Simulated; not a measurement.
# What a change of settings does to a run on LuTe

The cell is the one relaxed in the Materials Project (mp-1254), not relaxed further here; entries there can be hypothetical.

First run: DFT, PBEsol, all-electron LAPW, scalar-relativistic.

Command: `dft run input.yaml --threads 1 --pin off --max-ram 2048MiB --backend cpu --events-out ev --progress --plain --runs-dir out` The run took 25 s on 1 thread of Arm Neoverse V2, with other jobs on the host, peak memory 0.47 GiB.

```yaml
crystal:
  lattice:
    - [0.0, 3.0069086034, 3.0069086034]
    - [3.0069086034, 0.0, 3.0069086034]
    - [3.0069086034, 3.0069086034, 0.0]
  atoms:
    - { symbol: Lu, position: [0.0, 0.0, 0.0] }
    - { symbol: Te, position: [0.5, 0.5, 0.5] }
kpoints:
  mp_grid: { grid: [12, 12, 12] }
  band_path:
    path:
      - [0.0, 0.0, 0.0]
      - [0.5, 0.0, 0.5]
      - [0.625, 0.25, 0.625]
      - [0.375, 0.375, 0.75]
      - [0.0, 0.0, 0.0]
      - [0.5, 0.5, 0.5]
      - [0.5, 0.25, 0.75]
      - [0.5, 0.0, 0.5]
    npoints: 5
scf:
  occupations: { method: fermi_dirac, width: 0.08 }
hamiltonian:
  xc: pbesol
  pseudopotentials: { kind: all_electron, lapw: { basis_error: 0.001 } }
output:
  forces: true
  stress: true
  eigenvalues: true
```

Result: converged; pressure -2.09 GPa; 8 SCF iterations.

No spin–orbit coupling, which matters for the heavy atoms here.

The input is then changed:

```diff
@@ -21,5 +21,6 @@
     npoints: 5
 scf:
-  occupations: { method: fermi_dirac, width: 0.08 }
+  occupations: { method: methfessel_paxton, width: 0.005 }
+  mixing: { algorithm: broyden, beta: 0.3, ndim: 2 }
 hamiltonian:
   xc: pbesol
```

What does the second run give?

It converged; energy at zero smearing -1.1 meV/atom from the first run; pressure -2.19 GPa; 11 SCF iterations.
